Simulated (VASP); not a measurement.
# MgTe (P1) in VASP: convergence with ENAUG

Aim: find how far ENAUG must go before the results for MgTe settle, at r2SCAN. This setting moves, with any that are tied to it; all else stays.

Everything below comes from runs of VASP 6.6.1. Logs are shortened: lines on timing, memory, paths and dates and some standing lists are left out, and cuts for length are marked.

## (1) The cell of the first run

The typed cell holds 4 atoms: a = 4.520 Å, b = 4.520 Å, c = 7.330 Å, α = 90.00°, β = 90.00°, γ = 120.00°.

The cell isn't the ideal one: atoms moved at random, drawn with an rms of 0.02 Å.

## (2) With ENAUG 300

File INCAR:

```
SYSTEM = MgTe
ALGO = Normal
EDIFF = 1E-6
ENAUG = 300
ENCUT = 520
ISIF = 2
ISMEAR = 0
LASPH = .TRUE.
LCHARG = .FALSE.
LMIXTAU = .TRUE.
LREAL = .FALSE.
LWAVE = .FALSE.
METAGGA = R2SCAN
NELM = 100
PREC = Medium
SIGMA = 0.02
```

File KPOINTS:

```
k-points
0
G
  5 5 3
  0 0 0
```

File POSCAR:

```
MgTe
1.0
    4.5200000000      0.0000000000      0.0000000000
   -2.2600000000      3.9144348251      0.0000000000
    0.0000000000      0.0000000000      7.3300000000
Te Mg
2 2
Direct
    0.6653860000      0.3283620000      0.8874720000
    0.3294540000      0.6616840000      0.3829500000
    0.6677400000      0.3358290000      0.4968290000
    0.3349930000      0.6689440000      0.0018390000
```

Potentials or basis: VASP PAW PBE potentials, release 64 (Te, Mg).

Run with:

```sh
$ cat potpaw_PBE.64/Te/POTCAR potpaw_PBE.64/Mg/POTCAR > POTCAR
$ mpirun -np 1 vasp_std > vasp.out
```

OUTCAR:

```text
SYSTEM = MgTe
   EDIFF = 1E-6
   ENCUT = 520
   ISIF = 2
   ISMEAR = 0
   LASPH = .TRUE.
   LREAL = .FALSE.
   METAGGA = R2SCAN
   NELM = 100
   PREC = Medium

 Found     38 irreducible k-points:

 Following reciprocal coordinates:
            Coordinates               Weight
  0.000000  0.000000  0.000000      1.000000
  0.200000  0.000000  0.000000      2.000000
  0.000000  0.200000  0.000000      2.000000
 -0.200000  0.200000  0.000000      2.000000
  0.400000 -0.000000  0.000000      2.000000
  0.000000  0.400000  0.000000      2.000000
   k-points           NKPTS =     38   k-points in BZ     NKDIM =     38   number of bands    NBANDS=     12
   number of dos      NEDOS =    301   number of ions     NIONS =      4
   total plane-waves  NPLWV =  32928
   dimension x,y,z NGX =    28 NGY =   28 NGZ =   42
   dimension x,y,z NGXF=    28 NGYF=   28 NGZF=   42
   ions per type =               2   2
   NGX,Y,Z   is equivalent  to a cutoff of  10.30, 10.30,  9.53 a.u.
   NGXF,Y,Z  is equivalent  to a cutoff of  10.30, 10.30,  9.53 a.u.
 SYSTEM =  MgTe
   PREC   = medium    normal or accurate (medium, high low for compatibility)
   ISTART =      0    job   : 0-new  1-cont  2-samecut
   ICHARG =      2    charge: 1-file 2-atom 10-const
   ISPIN  =      1    spin polarized calculation?
   LNONCOLLINEAR =      F non collinear calculations
   LSORBIT =      F    spin-orbit coupling
   LASPH  =      T    aspherical Exc in radial PAW
   ENCUT  =  520.0 eV  38.22 Ry    6.18 a.u.   8.40  8.40 13.63*2*pi/ulx,y,z
   NELM   =    100;   NELMIN=  2; NELMDL= -5     # of ELM steps
   EDIFF  = 0.1E-05   stopping-criterion for ELM
   LREAL  =      F    real-space projection
   EDIFFG = 0.1E-04   stopping-criterion for IOM
   NSW    =      0    number of steps for IOM
   IBRION =     -1    ionic relax: 0-MD 1-quasi-New 2-CG
   NFREE  =      0    steps in history (QN), initial steepest desc. (CG)
   ISIF   =      2    stress and relaxation
   ISYM   =      2    0-nonsym 1-usesym 2-fastsym
   POTIM  = 0.5000    time-step for ionic-motion
   TEBEG  =    0.0;   TEEND  =   0.0 temperature during run
   PSTRESS=    0.0 pullay stress
   NELECT =      16.0000    total number of electrons
   NUPDOWN=      -1.0000    fix difference up-down
   EMIN   =  10.00;   EMAX   =-10.00  energy-range for DOS
   EFERMI =   0.00;   METHOD = LEGACY
   ISMEAR =     0;   SIGMA  =   0.02  broadening in eV -4-tet -1-fermi 0-gaus
   EFERMI_NEDOS =   21; number of points for ismear=-14 and -15
   IALGO  =     38    algorithm
   IMIX   =      4    mixing-type and parameters
     AMIX     =   0.40;   BMIX     =  1.00
     AMIX_MAG =   1.60;   BMIX_MAG =  1.00
  volume/ion in A,a.u.               =      32.42       218.80
  Fermi-wavevector in a.u.,A,eV,Ry     =   0.814975  1.540080  9.036777  0.664184
  Thomas-Fermi vector in A             =   1.924979
   LORBIT       =      0    0 simple, 1 ext, 2 COOP (PROOUT), +10 PAW based schemes
   METAGGA = R2SCAN    functional components
   LHFCALC =     F    Hartree Fock is set to
   AEXX    =    0.0000 exact exchange contribution
   IVDW    =     0    specifies the selected vdW correction
   LEPSILON=     F    determine dielectric tensor
   LRPA    =     F    only Hartree local field effects (RPA)
 non-spin polarized calculation
 Gauss-broadening in eV      SIGMA  =   0.02
  energy-cutoff  :      520.00
  volume of cell :      129.69
 maximum number of plane-waves:      3555
   NGX = 17   NGY = 17   NGZ = 27

 number of electron      16.0000036 magnetization

 Free energy of the ion-electron system (eV)
  ---------------------------------------------------
  ext. energy  EPLUGINS =         0.00000000
  ---------------------------------------------------
  free energy    TOTEN  =       -63.30672117 eV

  energy without entropy =      -63.30672117  energy(sigma->0) =      -63.30672117

 E-fermi :   2.1935     XC(G=0):  -8.3358

 val. band max:        2.0582637727   @ k =   0.0000   0.0000   0.0000
 cond. band min:       5.2970977473   @ k =   0.0000   0.0000   0.0000
 fundamental gap:      3.2388339745
 Fermi energy:         2.1934694434

 k-point     1 :       0.0000    0.0000    0.0000
  band No.  band energies     occupation
      1      -8.7391      2.00000
      2      -8.0375      2.00000
      3      -1.4014      2.00000
      4       1.3575      2.00000
      5       1.3760      2.00000
      6       1.8831      2.00000
      7       1.8949      2.00000
      8       2.0583      2.00000
      9       5.2971      0.00000
     10       5.5545      0.00000
     11       7.7461      0.00000
     12       7.7508      0.00000

 k-point     2 :       0.2000    0.0000    0.0000
  band No.  band energies     occupation
      1      -8.5523      2.00000
      2      -7.9367      2.00000
      3      -1.1364      2.00000
      4       0.2260      2.00000
      5       0.7071      2.00000
      6       1.0504      2.00000
      7       1.7328      2.00000
      8       1.8483      2.00000
      9       6.2165      0.00000
     10       6.3783      0.00000
     11       7.6808      0.00000
     12       7.8852      0.00000

 k-point     3 :       0.0000    0.2000    0.0000
  band No.  band energies     occupation
      1      -8.5527      2.00000
      2      -7.9363      2.00000
      3      -1.1370      2.00000
      4       0.2363      2.00000
      5       0.7065      2.00000
      6       1.0376      2.00000
      7       1.7373      2.00000
      8       1.8483      2.00000
      9       6.2067      0.00000
     10       6.3846      0.00000
     11       7.6766      0.00000
     12       7.8878      0.00000

 k-point     4 :      -0.2000    0.2000    0.0000
  band No.  band energies     occupation
      1      -8.5529      2.00000
      2      -7.9363      2.00000
      3      -1.1374      2.00000
      4       0.2310      2.00000
      5       0.7144      2.00000
      6       1.0421      2.00000
      7       1.7284      2.00000
      8       1.8519      2.00000
      9       6.2115      0.00000
     10       6.3761      0.00000
     11       7.6761      0.00000
     12       7.8804      0.00000

 k-point     5 :       0.4000   -0.0000    0.0000
  band No.  band energies     occupation
      1      -8.1609      2.00000
      2      -7.8095      2.00000
      3      -1.1506      2.00000
      4      -0.6345      2.00000
      5      -0.2428      2.00000
      6       0.6492      2.00000
      7       1.1846      2.00000
      8       1.4686      2.00000
      9       5.6161      0.00000
     10       6.4849      0.00000
     11       6.8847      0.00000
     12       8.1049      0.00000

 k-point     6 :       0.0000    0.4000    0.0000
  band No.  band energies     occupation
      1      -8.1634      2.00000
      2      -7.8073      2.00000
      3      -1.1483      2.00000
      4      -0.6257      2.00000
      5      -0.2502      2.00000
      6       0.6404      2.00000
      7       1.1938      2.00000
      8       1.4683      2.00000
      9       5.6117      0.00000
     10       6.4802      0.00000
     11       6.8717      0.00000
     12       8.1030      0.00000

 [... further k-points ...]

------------------------ aborting loop because EDIFF is reached ----------------------------------------

  FORCE on cell =-STRESS in cart. coord.  units (eV):
  Direction    XX          YY          ZZ          XY          YZ          ZX
  --------------------------------------------------------------------------------------
  -------------------------------------------------------------------------------------
  Total        1.7968570      1.7936620      0.6218356      0.0606466     -0.2103604     -0.0122883
  in kB       22.1979379     22.1584673      7.6820065      0.7492140     -2.5987413     -0.1518072
  external PRESSURE =      17.3461372 kB  Pullay stress =       0.0000000 kB

 VOLUME and BASIS-vectors are now :
 -----------------------------------------------------------------------------
  energy-cutoff  :      520.00
  volume of cell :      129.69
      direct lattice vectors                 reciprocal lattice vectors
     4.520000000  0.000000000  0.000000000     0.221238938  0.127732360  0.000000000
    -2.260000000  3.914434825  0.000000000     0.000000000  0.255464721  0.000000000
     0.000000000  0.000000000  7.330000000     0.000000000  0.000000000  0.136425648

 POSITION                                       TOTAL-FORCE (eV/Angst)
 -----------------------------------------------------------------------------------
      2.26545      1.28535      6.50517        -0.018010      0.162769     -0.404008
     -0.00627      2.59012      2.80702         0.034885      0.155066     -0.122516
      2.25921      1.31458      3.64176        -0.028239     -0.158867      0.426911
      0.00235      2.61854      0.01348         0.011364     -0.158969      0.099612
 -----------------------------------------------------------------------------------
    total drift:                               -0.002779     -0.015215     -0.018634

  FREE ENERGIE OF THE ION-ELECTRON SYSTEM (eV)
  ---------------------------------------------------
  free  energy   TOTEN  =       -63.3067211668 eV

  energy  without entropy=      -63.3067211668  energy(sigma->0) =      -63.30672117
```

OSZICAR:

```text
N       E                     dE             d eps       ncg     rms          rms(c)
DAV:   1     0.107416647562E+02    0.10742E+02   -0.56626E+03   912   0.106E+03
DAV:   2    -0.606704444706E+02   -0.71412E+02   -0.66801E+02  1304   0.143E+02
DAV:   3    -0.653948751465E+02   -0.47244E+01   -0.47048E+01  1172   0.422E+01
[... 15 lines left out ...]
DAV:  19    -0.633067024817E+02   -0.11587E-04   -0.70388E-06   936   0.356E-02    0.406E-02
DAV:  20    -0.633067011485E+02    0.13333E-05   -0.81847E-06   912   0.386E-02    0.238E-02
DAV:  21    -0.633067200170E+02   -0.18869E-04   -0.10251E-05   912   0.518E-02    0.361E-03
DAV:  22    -0.633067216135E+02   -0.15965E-05   -0.15792E-06   632   0.188E-02    0.518E-03
DAV:  23    -0.633067211668E+02    0.44674E-06   -0.57793E-07   608   0.115E-02
   1 F= -.63306721E+02 E0= -.63306721E+02  d E =-.213557E-23
```

stdout:

```text
POSCAR found type information on POSCAR TeMg
 POSCAR found :  2 types and       4 ions
 scaLAPACK will be used
 -----------------------------------------------------------------------------
|                                                                             |
|                                                                             |
|     You enforced a specific xc type in the INCAR file but a different       |
|     I HOPE YOU KNOW WHAT YOU ARE DOING!                                     |
|                                                                             |
 -----------------------------------------------------------------------------

 LDA part: xc-table for (None), standard interpolation
 POSCAR, INCAR and KPOINTS ok, starting setup
 FFT: planning ... GRIDC
 FFT: planning ... GRID_SOFT
 FFT: planning ... GRID
 WAVECAR not read
 entering main loop
```

Run time: 2.9 min. Hardware: 1 thread of AMD EPYC 7R43 (Zen 3), shared host; peak memory 0.14 GiB.

Results:

```yaml
Free_energy: -63.3067 eV
Pressure: 1.7 GPa
Largest_force: 0.456 eV/Å
Band_gap_on_the_k_mesh: 3.24 eV, direct
```

## (3) With ENAUG 400

Changes to INCAR since step 2:

```diff
@@ -3,3 +3,3 @@
 EDIFF = 1E-6
-ENAUG = 300
+ENAUG = 400
 ENCUT = 520
```

KPOINTS is that of step 2.

POSCAR is that of step 2.

Potentials or basis: VASP PAW PBE potentials, release 64 (Te, Mg).

Run with:

```sh
$ cat potpaw_PBE.64/Te/POTCAR potpaw_PBE.64/Mg/POTCAR > POTCAR
$ mpirun -np 1 vasp_std > vasp.out
```

Run time: 3.4 min. Hardware: 1 thread of AMD EPYC 7R43 (Zen 3), shared host; peak memory 0.14 GiB.

Results:

```
Free energy            : -63.3028 eV
Pressure               : 1.7 GPa
Largest force          : 0.428 eV/Å
Band gap on the k mesh : 3.24 eV, direct
```

## (4) With ENAUG 500

Changes to INCAR since step 3:

```diff
@@ -3,3 +3,3 @@
 EDIFF = 1E-6
-ENAUG = 400
+ENAUG = 500
 ENCUT = 520
```

KPOINTS is that of step 3.

POSCAR is that of step 3.

Run with:

```sh
$ cat potpaw_PBE.64/Te/POTCAR potpaw_PBE.64/Mg/POTCAR > POTCAR
$ mpirun -np 1 vasp_std > vasp.out
```

Wall time 2.8 min (1 thread of AMD EPYC 7R43 (Zen 3), shared host); peak memory 0.15 GiB.

Results:

* Free energy: -63.3016 eV
* Pressure: 1.7 GPa
* Largest force: 0.430 eV/Å
* Band gap on the k mesh: 3.24 eV, direct

## (5) With ENAUG 700

Changes to INCAR since step 4:

```diff
@@ -3,3 +3,3 @@
 EDIFF = 1E-6
-ENAUG = 500
+ENAUG = 700
 ENCUT = 520
```

KPOINTS is that of step 4.

POSCAR is that of step 4.

Run with:

```sh
$ cat potpaw_PBE.64/Te/POTCAR potpaw_PBE.64/Mg/POTCAR > POTCAR
$ mpirun -np 1 vasp_std > vasp.out
```

It took 2.7 min on 1 thread of AMD EPYC 7R43 (Zen 3), shared host; peak memory 0.17 GiB.

Results:

```yaml
Free_energy: -63.3026 eV
Pressure: 1.7 GPa
Largest_force: 0.434 eV/Å
Band_gap_on_the_k_mesh: 3.24 eV, direct
```

## (6) With ENAUG 900

Changes to INCAR since step 5:

```diff
@@ -3,3 +3,3 @@
 EDIFF = 1E-6
-ENAUG = 700
+ENAUG = 900
 ENCUT = 520
```

KPOINTS is that of step 5.

POSCAR is that of step 5.

Potentials or basis: VASP PAW PBE potentials, release 64 (Te, Mg).

Run with:

```sh
$ cat potpaw_PBE.64/Te/POTCAR potpaw_PBE.64/Mg/POTCAR > POTCAR
$ mpirun -np 1 vasp_std > vasp.out
```

Wall time 2.4 min (1 thread of AMD EPYC 7R43 (Zen 3), shared host); peak memory 0.17 GiB.

Results:

* Free energy: -63.3028 eV
* Pressure: 1.7 GPa
* Largest force: 0.433 eV/Å
* Band gap on the k mesh: 3.24 eV, direct

## (7) With ENAUG 1200

Changes to INCAR since step 6:

```diff
@@ -3,3 +3,3 @@
 EDIFF = 1E-6
-ENAUG = 900
+ENAUG = 1200
 ENCUT = 520
```

KPOINTS is that of step 6.

POSCAR is that of step 6.

Run with:

```sh
$ cat potpaw_PBE.64/Te/POTCAR potpaw_PBE.64/Mg/POTCAR > POTCAR
$ mpirun -np 1 vasp_std > vasp.out
```

It took 3.1 min on 1 thread of AMD EPYC 7R43 (Zen 3), shared host; peak memory 0.18 GiB.

Results:

```
Free energy            : -63.3028 eV
Pressure               : 1.7 GPa
Largest force          : 0.431 eV/Å
Band gap on the k mesh : 3.24 eV, direct
```

## (8) With ENAUG 1600

Changes to INCAR since step 7:

```diff
@@ -3,3 +3,3 @@
 EDIFF = 1E-6
-ENAUG = 1200
+ENAUG = 1600
 ENCUT = 520
```

KPOINTS is that of step 7.

POSCAR is that of step 7.

Run with:

```sh
$ cat potpaw_PBE.64/Te/POTCAR potpaw_PBE.64/Mg/POTCAR > POTCAR
$ mpirun -np 1 vasp_std > vasp.out
```

Wall time 4.2 min (1 thread of AMD EPYC 7R43 (Zen 3), shared host); peak memory 0.21 GiB.

It converged, with:

| Property | Result |
| --- | --- |
| Free energy | -63.3030 eV |
| Pressure | 1.7 GPa |
| Largest force | 0.431 eV/Å |
| Band gap on the k mesh | 3.24 eV, direct |

## (9) Summary

| ENAUG | energy less the tightest run, at zero smearing (meV/atom) | pressure (GPa) | largest force (eV/Å) | SCF cycles | CPU time (s) | peak memory (GiB) |
| --- | --- | --- | --- | --- | --- | --- |
| 300 | -0.94 | 1.73 | 0.456 | 23 | 170 | 0.14 |
| 400 | 0.05 | 1.70 | 0.428 | 24 | 200 | 0.14 |
| 500 | 0.35 | 1.71 | 0.430 | 20 | 170 | 0.15 |
| 700 | 0.08 | 1.69 | 0.434 | 18 | 160 | 0.17 |
| 900 | 0.05 | 1.66 | 0.433 | 18 | 150 | 0.17 |
| 1200 | 0.04 | 1.68 | 0.431 | 18 | 180 | 0.18 |
| 1600 | 0.00 | 1.71 | 0.431 | 26 | 250 | 0.21 |

Against the tightest run, the energy stays within 1 meV/atom from 300 on; the pressure stays within 0.1 GPa from 300 on; the largest force stays within 0.005 eV/Å from 400 on. The tightest run that finished is the yardstick and may itself not be fully converged.

Caveats: the PAW data sets were made with another functional, which shifts forces and pressure a little; spin-orbit coupling is left out, which moves the levels of the heavy elements; an odd mesh through Γ misses points on the zone boundary, where band edges often lie.
